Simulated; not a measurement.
Ta2Se:

```
CELL_PARAMETERS angstrom
3.37500 0.00000 0.00000
0.00000 3.37500 0.00000
0.00000 0.00000 9.83200
ATOMIC_POSITIONS crystal
Ta 0.00000 0.50000 0.92240
Ta 0.50000 0.00000 0.07760
Ta 0.00000 0.50000 0.24470
Ta 0.50000 0.00000 0.75530
Se 0.00000 0.50000 0.63350
Se 0.50000 0.00000 0.36650
```

```yaml
Program: an electronic-structure code
Task: relaxation of cell and atoms
Functional: r2SCAN
Potentials_or_basis: built-in PAW
Cutoff: "500 eV (not typed: the program's choice for these potentials)"
k_mesh: 8 × 8 × 3
Occupations: fermi-dirac, width 0.05 eV
Spin: no spin polarisation
```

At the start: volume 18.67 Å³/atom.

Task: How do energy, volume and symmetry change on relaxing?

Result: It ends after 8 steps and the volume is 19.46 Å³/atom (+4.2 %); space group P4/nmm (No. 129, to 0.05 Å).

The path:
```csv
step,energy change (eV),largest force (eV/Å),volume (Å³)
1,0.0000,0.1541,111.99
2,-0.0111,0.3855,117.57
3,-0.0387,0.1548,116.17
4,-0.0412,0.0794,116.11
5,-0.0423,0.0111,116.40
6,-0.0424,0.0127,116.68
7,-0.0424,0.0022,116.75
8,-0.0437,0.0024,116.75
```

Final structure:
```
CELL_PARAMETERS angstrom
3.37624 0.00000 0.00000
0.00000 3.37624 0.00000
0.00000 0.00000 10.24184
ATOMIC_POSITIONS crystal
Ta 0.00000 0.50000 0.92563
Ta 0.50000 0.00000 0.07437
Ta 0.00000 0.50000 0.23349
Ta 0.50000 0.00000 0.76651
Se 0.00000 0.50000 0.64771
Se 0.50000 0.00000 0.35229
```

Caveat: the plane-wave basis is chosen anew once the cell has moved, so the energies of steps on either side of that aren't comparable; the PAW data sets come from PBE, with cores solved anew for the run's functional, which leaves a small shift of forces and pressure.

Timing: the r2SCAN cell relaxation behind this (6 atoms in its input) took 3.5 min on 2 threads of Intel Xeon at 2.5 GHz (Skylake/Cascade Lake), with a peak memory of 0.73 GiB. Launch command: `dft run input.yaml --threads 2 --pin off --max-ram 5632MiB --backend cpu --events-out ev --progress --plain --runs-dir out`. The host was shared, and the program was a development build.
